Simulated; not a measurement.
## Does AlGaAs2 in R3m form from AlAs and GaAs?

Plane-wave DFT with scalar-relativistic PAW potentials, cutoff 420 eV, Γ-centred meshes chosen by cell and gap, Gaussian smearing with energies taken to zero width. Every cell was relaxed (cell and atoms) in a run of its own, within the symmetry of its start. Functional: LDA.

The ternary relaxed to R3m, 4 atoms in the computed cell, a = 3.972 Å, c = 19.458 Å; sites (symmetry × multiplicity) Al 3m × 3, Ga 3m × 3, As 3m × 3 + 3m × 3.

Total energies hold large constants for each element; a whole number of eV per atom of each element is taken off below, which cancels in a balanced reaction.

| compound | lowest structure computed | structures tried | V (Å³/atom) | gap on mesh (eV) | E (eV per formula unit, common shift removed) |
| --- | --- | --- | --- | --- | --- |
| AlGaAs2 | R3m | 3 | 22.15 | 0.86 | -0.7747 |
| AlAs | F-43m | 3 | 22.30 | 1.32 | -0.4900 |
| GaAs | F-43m | 2 | 21.99 | 0.49 | -0.2976 |

Balance the reaction and work out its energy at 0 K.

The balance is AlAs + GaAs → AlGaAs2. ΔE = 0.013 eV per formula unit, 3.2 meV/atom, and the volume changes by 0.0 %. This form of the ternary lies above these binaries, so at 0 K it is at best metastable, by at least this much: a few tens of meV per atom are within reach of entropy at synthesis temperatures (k_BT is 86 meV at 1000 K), though mixing entropy favours a disordered solid solution, not this ordered cell. Against the elements it is bound by 0.39 eV/atom, many times the size of this reaction energy: the binaries together are bound more strongly still, and stability is decided by the small difference. A lower form of a binary that wasn't tried would raise the value, and a lower form of the ternary would lower it.

Cost: 6 timed runs behind this took 0.89 s to 1.8 min of wall time each (median 3.2 s), on 1 to 4 threads of various Arm Neoverse and Intel Xeon processors (where recorded). Launch command of the longest: `dft run input.yaml --threads 2 --pin off --max-ram 6144MiB --backend cpu --events-out ev --progress --plain --runs-dir out`. Some hosts were shared, and the program was a development build.
